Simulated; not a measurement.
Geometry optimisation: input, command and trajectory.

```yaml
crystal:
  lattice:
    - [4.0088408284, 0.0, 0.0]
    - [0.0, 4.0088408284, 0.0]
    - [0.0, 0.0, 3.6457759987]
  atoms:
    - { symbol: "Y", position: [0.5, 0.5, 0.5] }
    - { symbol: Tl, position: [0.0, 0.0, 0.0] }
basis:
  ecutwfc: 500
kpoints:
  mp_grid: { grid: [14, 14, 14] }
hamiltonian:
  xc: r2scan
scf:
  occupations: { method: gaussian, width: 0.1 }
output:
  forces: true
  stress: true
  eigenvalues: true
relax:
  adjacent_minimum: "off"
  f_tol: 0.008
  max_steps: 40
  cell: { stress_tol: 0.015, fix: [a, b, gamma] }
```

```bash
dft run input.yaml --threads 1 --pin off --max-ram 2560MiB --backend cpu --events-out ev --progress --plain --runs-dir out
```

Theory: DFT r2SCAN, scalar-relativistic, plane waves, PAW.

Of 5 frames 4 are shown, positions in Å and forces in eV/Å; the SCF threshold varies from step to step. Steps run on the plane waves of an earlier cell, with a Pulay correction in the pressure. The basis is chosen afresh for the last frame, the zero of the energies, and at times for earlier ones too; energy and pressure step there, also at an unchanged geometry.

```xyz
2
Lattice="4.0088 0.0000 0.0000 0.0000 4.0088 0.0000 0.0000 0.0000 3.6458" Properties=species:S:1:pos:R:3:forces:R:3 pbc="T T T" step=1 free_energy_over_end_meV_per_atom=7.98 pressure_GPa=-4.02
Y     2.0044    2.0044    1.8229    0.0000    0.0000    0.0000
Tl    0.0000    0.0000    0.0000    0.0000    0.0000    0.0000
2
Lattice="4.0088 0.0000 0.0000 0.0000 4.0088 0.0000 0.0000 0.0000 3.5467" Properties=species:S:1:pos:R:3:forces:R:3 pbc="T T T" step=2 free_energy_over_end_meV_per_atom=0.18 pressure_GPa=-2.74
Y     2.0044    2.0044    1.7733    0.0000    0.0000    0.0000
Tl    0.0000    0.0000    0.0000    0.0000    0.0000    0.0000
2
Lattice="4.0088 0.0000 0.0000 0.0000 4.0088 0.0000 0.0000 0.0000 3.5245" Properties=species:S:1:pos:R:3:forces:R:3 pbc="T T T" step=3 free_energy_over_end_meV_per_atom=-0.06 pressure_GPa=-2.43
Y     2.0044    2.0044    1.7622    0.0000    0.0000    0.0000
Tl    0.0000    0.0000    0.0000    0.0000    0.0000    0.0000
2
Lattice="4.0088 0.0000 0.0000 0.0000 4.0088 0.0000 0.0000 0.0000 3.5267" Properties=species:S:1:pos:R:3:forces:R:3 pbc="T T T" step=5 free_energy_over_end_meV_per_atom=0.00 pressure_GPa=-2.46
Y     2.0044    2.0044    1.7634    0.0000    0.0000    0.0000
Tl    0.0000    0.0000    0.0000    0.0000    0.0000    0.0000
```

Time: 49 s on 1 thread of AMD EPYC 9R45 96-Core Processor (Zen 5), on a shared host, peak memory 0.76 GiB.

Spin–orbit coupling is left out, which can shift energies with elements as heavy as these.